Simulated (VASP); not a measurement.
# Ru (Pm-3m) in VASP: single point with r2SCAN

Aim: the single point of Ru with r2SCAN.

All numbers are computed with VASP 6.6.1; they aren't measurements. Logs are shortened: lines on timing, memory, paths and dates and some standing lists are left out, and cuts for length are marked.

## Step 1: Starting point

Symmetry: Pm-3m, No. 221, cubic system. The conventional cell has a = 2.413 Å, b = 2.413 Å, c = 2.413 Å, α = 90.00°, β = 90.00°, γ = 90.00°. Ru (site symmetry m-3m) has 6 Ru at 2.41 Å as nearest neighbours.

This isn't the form of Ru at room conditions, which is hcp.

## Step 2: Single point, r2SCAN

Contents of POSCAR:

```
Ru
1.0
   -0.8042496035      1.6084992070      1.6084992070
    1.6084992070     -0.8042496035      1.6084992070
    1.6084992070      1.6084992070     -0.8042496035
Ru
1
Direct
    0.0000000000      0.0000000000      0.0000000000
```

Contents of INCAR.step1:

```
ALGO = Normal
EDIFF = 1E-4
ENCUT = 520
GGA = PE
ISMEAR = 0
LASPH = T
LCHARG = F
LREAL = F
LWAVE = T
NBANDS = 13
NELM = 100
PREC = Accurate
SIGMA = 0.15
```

Contents of INCAR.step2:

```
ALGO = Normal
EDIFF = 1E-6
ENCUT = 520
ISIF = 2
ISMEAR = 0
ISTART = 1
LASPH = T
LCHARG = F
LMIXTAU = T
LREAL = F
LWAVE = F
METAGGA = R2SCAN
NBANDS = 13
NELM = 100
PREC = Accurate
SIGMA = 0.15
```

Contents of KPOINTS:

```
k-points
0
Gamma
  24 24 24
```

Potentials or basis: VASP PAW PBE potentials, release 64 (Ru_pv).

Launch:

```console
$ cat potpaw_PBE.64/Ru_pv/POTCAR > POTCAR
$ cp INCAR.step1 INCAR
$ mpirun -np 1 vasp_std > vasp.out
$ cp INCAR.step2 INCAR
$ mpirun -np 1 vasp_std > vasp.out
```

OUTCAR:

```text
EDIFF = 1E-6
   ENCUT = 520
   ISIF = 2
   ISMEAR = 0
   ISTART = 1
   LASPH = T
   LREAL = F
   METAGGA = R2SCAN
   NELM = 100
   PREC = Accurate

 ion  position               nearest neighbor table
   1  0.000  0.000  0.000-

  LATTYP: Found a simple cubic cell.
 ALAT       =     2.4127488105

  Lattice vectors:

 A1 = (  -0.8042496035,   1.6084992070,   1.6084992070)
 A2 = (   1.6084992070,  -0.8042496035,   1.6084992070)
 A3 = (   1.6084992070,   1.6084992070,  -0.8042496035)

Analysis of symmetry for initial positions (statically):
=====================================================================
 Subroutine PRICEL returns:
 Original cell was already a primitive cell.

 Routine SETGRP: Setting up the symmetry group for a
 simple cubic supercell.

 Subroutine GETGRP returns: Found 48 space group operations
 (whereof 48 operations were pure point group operations)
 out of a pool of 48 trial point group operations.

The static configuration has the point symmetry O_h .

Analysis of symmetry for dynamics (positions and initial velocities):
=====================================================================
 Subroutine PRICEL returns:
 Original cell was already a primitive cell.

 Routine SETGRP: Setting up the symmetry group for a
 simple cubic supercell.

 Subroutine GETGRP returns: Found 48 space group operations
 (whereof 48 operations were pure point group operations)
 out of a pool of 48 trial point group operations.

The dynamic configuration has the point symmetry O_h .

 Subroutine INISYM returns: Found 48 space group operations
 (whereof 48 operations are pure point group operations),
 and found     1 'primitive' translations

----------------------------------------------------------------------------------------

                                     Primitive cell

  volume of cell :      14.0455

  direct lattice vectors                    reciprocal lattice vectors
    -0.804249603  1.608499207  1.608499207    -0.138155009  0.276310018  0.276310018
     1.608499207 -0.804249603  1.608499207     0.276310018 -0.138155009  0.276310018
     1.608499207  1.608499207 -0.804249603     0.276310018  0.276310018 -0.138155009

  length of vectors
     2.412748811  2.412748811  2.412748810     0.414465027  0.414465027  0.414465027

  position of ions in fractional coordinates (direct lattice)
     0.000000000  0.000000000  0.000000000

  ion indices of the primitive-cell ions
   primitive index   ion index
                 1           1

----------------------------------------------------------------------------------------

 KPOINTS: k-points

Automatic generation of k-mesh.
 Grid dimensions read from file:
 generate k-points for:   24   24   24

 Generating k-lattice:

  Cartesian coordinates                     Fractional coordinates (reciprocal lattice)
    -0.005756459  0.011512917  0.011512917     0.041666667  0.000000000  0.000000000
     0.011512917 -0.005756459  0.011512917     0.000000000  0.041666667  0.000000000
     0.011512917  0.011512917 -0.005756459     0.000000000  0.000000000  0.041666667

  Length of vectors
     0.017269376  0.017269376  0.017269376

  Shift w.r.t. Gamma in fractional coordinates (k-lattice)
     0.000000000  0.000000000  0.000000000

 Subroutine IBZKPT returns following result:
 ===========================================

 Found    455 irreducible k-points:

 Following reciprocal coordinates:
            Coordinates               Weight
  0.000000  0.000000  0.000000      1.000000
  0.041667  0.000000  0.000000      6.000000
  0.083333  0.000000  0.000000      6.000000
  0.125000  0.000000  0.000000      6.000000
  0.166667  0.000000  0.000000      6.000000
  0.208333  0.000000  0.000000      6.000000
[... 16 lines left out ...]
  0.416667  0.041667 -0.000000     24.000000
  0.458333  0.041667 -0.000000     24.000000
 [... further k-points ...]
   k-points           NKPTS =    455   k-points in BZ     NKDIM =    455   number of bands    NBANDS=     13
   number of dos      NEDOS =    301   number of ions     NIONS =      1
   total plane-waves  NPLWV =   5832
   dimension x,y,z NGX =    18 NGY =   18 NGZ =   18
   dimension x,y,z NGXF=    36 NGYF=   36 NGZF=   36
   ions per type =               1
   NGX,Y,Z   is equivalent  to a cutoff of  12.40, 12.40, 12.40 a.u.
   NGXF,Y,Z  is equivalent  to a cutoff of  24.81, 24.81, 24.81 a.u.
 SYSTEM =  unknown system
   PREC   = accura    normal or accurate (medium, high low for compatibility)
   ISTART =      1    job   : 0-new  1-cont  2-samecut
   ICHARG =      0    charge: 1-file 2-atom 10-const
   ISPIN  =      1    spin polarized calculation?
   LNONCOLLINEAR =      F non collinear calculations
   LSORBIT =      F    spin-orbit coupling
   LASPH  =      T    aspherical Exc in radial PAW
   ENCUT  =  520.0 eV  38.22 Ry    6.18 a.u.   4.49  4.49  4.49*2*pi/ulx,y,z
   NELM   =    100;   NELMIN=  2; NELMDL=  0     # of ELM steps
   EDIFF  = 0.1E-05   stopping-criterion for ELM
   LREAL  =      F    real-space projection
   EDIFFG = 0.1E-04   stopping-criterion for IOM
   NSW    =      0    number of steps for IOM
   IBRION =     -1    ionic relax: 0-MD 1-quasi-New 2-CG
   NFREE  =      0    steps in history (QN), initial steepest desc. (CG)
   ISIF   =      2    stress and relaxation
   ISYM   =      2    0-nonsym 1-usesym 2-fastsym
   POTIM  = 0.5000    time-step for ionic-motion
   TEBEG  =    0.0;   TEEND  =   0.0 temperature during run
   PSTRESS=    0.0 pullay stress
   NELECT =      14.0000    total number of electrons
   NUPDOWN=      -1.0000    fix difference up-down
   EMIN   =  10.00;   EMAX   =-10.00  energy-range for DOS
   EFERMI =   0.00;   METHOD = LEGACY
   ISMEAR =     0;   SIGMA  =   0.15  broadening in eV -4-tet -1-fermi 0-gaus
   EFERMI_NEDOS =   21; number of points for ismear=-14 and -15
   IALGO  =     38    algorithm
   IMIX   =      4    mixing-type and parameters
     AMIX     =   0.40;   BMIX     =  1.00
     AMIX_MAG =   1.60;   BMIX_MAG =  1.00
  volume/ion in A,a.u.               =      14.05        94.78
  Fermi-wavevector in a.u.,A,eV,Ry     =   1.635330  3.090326 36.386117  2.674304
  Thomas-Fermi vector in A             =   2.726821
   LORBIT       =      0    0 simple, 1 ext, 2 COOP (PROOUT), +10 PAW based schemes
   METAGGA = R2SCAN    functional components
   LHFCALC =     F    Hartree Fock is set to
   AEXX    =    0.0000 exact exchange contribution
   IVDW    =     0    specifies the selected vdW correction
   LEPSILON=     F    determine dielectric tensor
   LRPA    =     F    only Hartree local field effects (RPA)
 non-spin polarized calculation
 Gauss-broadening in eV      SIGMA  =   0.15
  energy-cutoff  :      520.00
  volume of cell :       14.05
 maximum number of plane-waves:       393
 NGX is ok and might be reduce to    18
   NGX =  9   NGY =  9   NGZ =  9

 number of electron      14.0000009 magnetization

 Free energy of the ion-electron system (eV)
  ---------------------------------------------------
  ext. energy  EPLUGINS =         0.00000000
  ---------------------------------------------------
  free energy    TOTEN  =       -24.14030138 eV

  energy without entropy =      -24.12677626  energy(sigma->0) =      -24.13353882

 E-fermi :  12.4969     XC(G=0): -14.8351

 val. band max:       12.4927822325   @ k =   0.2917   0.2500   0.0000
 cond. band min:      12.4972801911   @ k =   0.2917   0.0833   0.0833
 fundamental gap:      0.0044979586
 Fermi energy:        12.4969186554

 k-point     1 :       0.0000    0.0000    0.0000
  band No.  band energies     occupation
      1     -31.3280      2.00000
      2     -31.3280      2.00000
      3     -31.3280      2.00000
      4       4.4172      2.00000
      5       5.8839      2.00000
      6       5.8839      2.00000
      7      14.5017      0.00000
      8      14.5017      0.00000
      9      14.5017      0.00000
     10      21.5056      0.00000
     11      30.9403      0.00000
     12      30.9403      0.00000
     13      30.9403      0.00000

 k-point     2 :       0.0417    0.0000    0.0000
  band No.  band energies     occupation
      1     -31.3576      2.00000
      2     -31.3256      2.00000
      3     -31.3256      2.00000
      4       4.4805      2.00000
      5       5.8984      2.00000
      6       5.9528      2.00000
      7      14.4293      0.00000
      8      14.4293      0.00000
      9      14.5071      0.00000
     10      21.5056      0.00000
     11      30.5649      0.00000
     12      31.0588      0.00000
     13      31.0588      0.00000

 k-point     3 :       0.0833    0.0000    0.0000
  band No.  band energies     occupation
      1     -31.4439      2.00000
      2     -31.3183      2.00000
      3     -31.3183      2.00000
      4       4.6574      2.00000
      5       5.9412      2.00000
      6       6.1665      2.00000
      7      14.2220      0.00000
      8      14.2220      0.00000
      9      14.5229      0.00000
     10      21.5056      0.00000
     11      29.6196      0.00000
     12      31.4026      0.00000
     13      31.4026      0.00000
[... 305 lines left out ...]
 k-point    23 :       0.4167    0.0417   -0.0000
  band No.  band energies     occupation
      1     -32.8365      2.00000
      2     -31.2185      2.00000
      3     -31.1881      2.00000
      4       6.7995      2.00000
      5       7.1512      2.00000
      6      10.7863      2.00000
      7      11.4078      2.00000
      8      12.2794      1.95967
      9      14.7418      0.00000
     10      21.4917      0.00000
     11      21.7306      0.00000
     12      30.1509      0.00000
     13      35.7613      0.00000

 k-point    24 :       0.4583    0.0417   -0.0000
  band No.  band energies     occupation
      1     -32.9120      2.00000
      2     -31.2110      2.00000
      3     -31.1806      2.00000
      4       6.8521      2.00000
      5       7.3137      2.00000
      6      10.7458      2.00000
      7      11.2746      2.00000
      8      12.5702      0.48940
      9      14.7589      0.00000
     10      21.4239      0.00000
     11      21.5458      0.00000
     12      29.8714      0.00000
     13      35.3819      0.00000

 [... further k-points ...]

------------------------ aborting loop because EDIFF is reached ----------------------------------------

  FORCE on cell =-STRESS in cart. coord.  units (eV):
  Direction    XX          YY          ZZ          XY          YZ          ZX
  --------------------------------------------------------------------------------------
  -------------------------------------------------------------------------------------
  Total        2.6948130      2.6948130      2.6948130     -0.0000000     -0.0000000     -0.0000000
  in kB      307.3993026    307.3993026    307.3993026     -0.0000000     -0.0000000     -0.0000000
  external PRESSURE =     307.3993026 kB  Pullay stress =       0.0000000 kB

 VOLUME and BASIS-vectors are now :
 -----------------------------------------------------------------------------
  energy-cutoff  :      520.00
  volume of cell :       14.05
      direct lattice vectors                 reciprocal lattice vectors
    -0.804249603  1.608499207  1.608499207    -0.138155009  0.276310018  0.276310018
     1.608499207 -0.804249603  1.608499207     0.276310018 -0.138155009  0.276310018
     1.608499207  1.608499207 -0.804249603     0.276310018  0.276310018 -0.138155009

 POSITION                                       TOTAL-FORCE (eV/Angst)
 -----------------------------------------------------------------------------------
      0.00000      0.00000      0.00000         0.000000      0.000000     -0.000000
 -----------------------------------------------------------------------------------
    total drift:                                0.000000     -0.000000      0.000000

  FREE ENERGIE OF THE ION-ELECTRON SYSTEM (eV)
  ---------------------------------------------------
  free  energy   TOTEN  =       -24.1403013806 eV

  energy  without entropy=      -24.1267762648  energy(sigma->0) =      -24.13353882
```

Run time: 77 s. Hardware: 1 thread of Intel Xeon 6975P-C (Granite Rapids), shared host; peak memory 0.19 GiB.

Results:

| Property | Result |
| --- | --- |
| Free energy | -24.1403 eV |
| Pressure | 30.7 GPa |
| Band gap on the k mesh | none (metal or under the smearing width) |

Caveat: the pressure on the cell as given is tens of GPa; the PAW data sets were made with another functional, which shifts forces and pressure a little.
